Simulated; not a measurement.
# TiPd: energy less free atoms and pressure against volume scale

Results calculated with an electronic-structure code, not measured. Periodic Kohn-Sham DFT of a crystal at fixed atoms, scaled to volume_scale times the given cell; pressure positive in compression, energy less spherical unpolarised free atoms, largest_vzz the field gradient of largest size among the nuclei.

The cell before it is scaled or strained (space group Pm-3m, No. 221):
```
TiPd
1.0
      3.1758     0.0000     0.0000
      0.0000     3.1758     0.0000
      0.0000     0.0000     3.1758
Ti Pd
1 1
Direct
  0.50000 0.50000 0.50000
  0.00000 0.00000 0.00000
```

Settings of every row: method all-electron LAPW; functional LDA; relativity scalar; k mesh 13x13x13; filling fermi-dirac; smearing width 0.05 eV; basis error target 0.5 meV/atom; nucleus gaussian.

Atom start moment: 0 on all atoms.

Limits: the cell comes from a prototype or a list of computed structures and needn't be the stable phase.

| row | volume scale | V (Å³/atom) | energy less free atoms (eV/atom) | pressure (GPa) |
| --- | --- | --- | --- | --- |
| 1 | 0.96 | 15.374 | -6.7816 | -5.057 |
| 2 | 0.98 | 15.695 | ? | ? |
| 3 | 1 | 16.015 | -6.7489 | -11.039 |
| 4 | 1.02 | 16.335 | -6.7243 | -13.535 |
| 5 | 1.04 | 16.656 | -6.695 | -15.746 |

Question: what energy less free atoms and pressure should row 2 give?

Worked fit of energy less free atoms. Take u = (V_r/V)^(2/3) − 1 with V_r = 16.175 Å³ an atom, which is twice the finite (Eulerian) strain; such expansions in the strain, on which the Birch-Murnaghan equation of state is built, carry the rest volume and the bulk modulus. The shown rows have u = 0.03444, 0.00665, -0.00654, -0.01935. Least squares give energy less free atoms = −6.73723 − 1.8613 × u + 16.63 × u² eV/atom; a straight line predicts inner rows, each left out in turn, worse (root mean square 0.0074 against 8.6e-05 eV/atom). All shown rows lie on it to the printed digit. The withheld row has u = 0.02029, so the fit gives −6.73723 − 1.8613 × (0.02029) + 16.63 × (0.02029)² = -6.7681 eV/atom.

The calculation gave -6.7682 eV/atom. The fit lies 0.0001 eV/atom (0.12 % of the column's range) above it, one unit of the last digit.

Worked fit of pressure. Take u = (V_r/V)^(2/3) − 1 with V_r = 16.175 Å³ an atom, which is twice the finite (Eulerian) strain; such expansions in the strain, on which the Birch-Murnaghan equation of state is built, carry the rest volume and the bulk modulus. The shown rows have u = 0.03444, 0.00665, -0.00654, -0.01935. Least squares give pressure = −12.325 + 189.117 × u + 636.45 × u² GPa; a straight line predicts inner rows, each left out in turn, worse (root mean square 0.28 against 0.00074 GPa). All shown rows lie on it to the printed digit. The withheld row has u = 0.02029, so the fit gives −12.325 + 189.117 × (0.02029) + 636.45 × (0.02029)² = -8.226 GPa.

The calculation gave -8.225 GPa. The fit lies 0.001 GPa (0.0094 % of the column's range) below it, one unit of the last digit.

Time and hardware: 5 timed runs behind this (inputs of 2 atoms) needed 25 to 37 s of wall time each (median 26 s), on one thread of Arm Neoverse V1. Launch command: `dft run input.yaml --threads 1 --pin off --max-ram 2048MiB --backend cpu --events-out ev --progress --plain --runs-dir out`. The hosts were shared, so the times are rough. The program was a development build.
